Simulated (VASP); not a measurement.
The system is Te2Pd.

```xyz
3
Lattice="4.0365 0.0000 0.0000 -2.0183 3.4957 0.0000 0.0000 0.0000 5.1262" Properties=species:S:1:pos:R:3 pbc="T T T"
Te    0.0000    2.3305    1.2815
Te    2.0183    1.1652    3.8446
Pd    0.0000    0.0000    0.0000
```

```yaml
Program: VASP 6.6.1
Task: relaxation of cell and atoms
Functional: PBEsol
Dispersion: D3(BJ)
Potentials_or_basis: VASP PAW PBE potentials, release 64 (Te, Pd)
Cutoff: 600 eV
k_mesh: 12 × 12 × 8
Occupations: gaussian, width 0.1 eV
Spin: no spin polarisation
```

At the start: pressure -1.0 GPa; volume 24.11 Å³/atom.

Task: Where does the relaxation end?

Result: Over 13 steps the energy falls by 38.9 meV/atom and the volume is 22.75 Å³/atom (-5.6 %); space group P-3m1 (No. 164, to 0.05 Å).

The path:
| step | energy change (eV) | largest force (eV/Å) | pressure (GPa) | volume (Å³) |
| --- | --- | --- | --- | --- |
| 1 | 0.0000 | 0.7400 | -1.05 | 72.33 |
| 2 | -0.0566 | 0.6016 | -0.35 | 70.69 |
| 3 | -0.1046 | 0.1409 | 2.54 | 66.77 |
| 4 | -0.1074 | 0.2625 | 1.78 | 67.59 |
| 5 | -0.0898 | 0.3804 | -3.07 | 69.94 |
| 6 | -0.1163 | 0.0124 | -0.14 | 68.43 |
| 7 | -0.1163 | 0.0171 | -0.10 | 68.41 |
| 8 | -0.1166 | 0.0041 | -0.01 | 68.29 |
| 9 | -0.1166 | 0.0028 | 0.04 | 68.23 |
| 10 | -0.1166 | 0.0112 | -0.07 | 68.29 |
| 11 | -0.1166 | 0.0071 | -0.01 | 68.26 |
| 12 | -0.1166 | 0.0074 | -0.01 | 68.27 |
| 13 | -0.1166 | 0.0037 | 0.00 | 68.26 |

Final structure:
```yaml
crystal:
  lattice:
    - [3.99293, 0.00000, 0.00000]
    - [-1.99646, 3.45798, 0.00000]
    - [0.00000, 0.00000, 4.94376]
  atoms:
    - { symbol: Te, position: [0.33333, 0.66667, 0.27402] }
    - { symbol: Te, position: [0.66667, 0.33333, 0.72598] }
    - { symbol: Pd, position: [0.00000, 0.00000, 0.00000] }
```

Caveat: the PAW data sets were made with another functional, which shifts forces and pressure a little; pairwise dispersion overbinds metals, which lowers pressure and volume.

Timing: the PBEsol+D3(BJ) cell relaxation behind this (3 atoms in its input) took 11 min of wall time on one MPI rank of AMD EPYC 9R14 (Zen 4). Command: `mpirun -np 1 vasp_std > vasp.out`. The host was shared, so the time is rough.
